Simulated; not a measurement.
Space group I4/mmm (No. 139). a = 3.826 Å, b = 3.826 Å, c = 9.925 Å, α = 90.00°, β = 90.00°, γ = 90.00°
| atom | site | symmetry | x | y | z |
| --- | --- | --- | --- | --- | --- |
| Ca | 2a | 4/mmm | 0.0000 | 0.0000 | 0.0000 |
| Fe | 4d | -4m2 | 0.0000 | 0.5000 | 0.2500 |
| P | 4e | 4mm | 0.0000 | 0.0000 | 0.3593 |

Equation of state of this CaFe2P2 structure (not necessarily the ground state), with shape and atoms relaxed at each volume where symmetry leaves them free. It has no gap at any of these volumes. All numbers below come from an electronic-structure code, DFT PBE, scalar-relativistic, plane waves, PAW.

Cutoff 420 eV; k points 14×14×14 on the computed 5-atom cell (Γ-centred); Gaussian smearing, width 0.10 eV; no spin polarisation.

```json
{"V (Å³/atom)": "12.784", "E − E(largest V) (meV/atom)": "49.19", "P (GPa)": "16.46"}
{"V (Å³/atom)": "13.220", "E − E(largest V) (meV/atom)": "12.60", "P (GPa)": "10.65"}
{"V (Å³/atom)": "13.656", "E − E(largest V) (meV/atom)": "-9.88", "P (GPa)": "6.08"}
{"V (Å³/atom)": "14.092", "E − E(largest V) (meV/atom)": "-21.49", "P (GPa)": "2.65"}
{"V (Å³/atom)": "14.528", "E − E(largest V) (meV/atom)": "-24.90", "P (GPa)": "-0.01"}
{"V (Å³/atom)": "14.964", "E − E(largest V) (meV/atom)": "-22.02", "P (GPa)": "-2.03"}
{"V (Å³/atom)": "15.399", "E − E(largest V) (meV/atom)": "-14.40", "P (GPa)": "-3.27"}
{"V (Å³/atom)": "15.980", "E − E(largest V) (meV/atom)": "0.00", "P (GPa)": "-4.89"}
```

Question: Fit a third-order Birch–Murnaghan equation to E(V).

Answer: V0 = 14.52 Å³/atom, B0 = 76 GPa, B0' = 9.0. B0' is unusual or poorly fixed by this range.

Wall-clock times with 5 atoms in the input, where recorded: PBE cell relaxation, 78 s; PBE fixed-volume relaxation (7 runs), 56 to 97 s each. They ran on 2 threads of Arm Neoverse V1. Launch command: `dft run input.yaml --threads 2 --pin off --max-ram 5120MiB --backend cpu --events-out ev --progress --plain --runs-dir out`. This isn't a like-for-like benchmark. The hosts were shared, so the times are rough. The program was a development build.
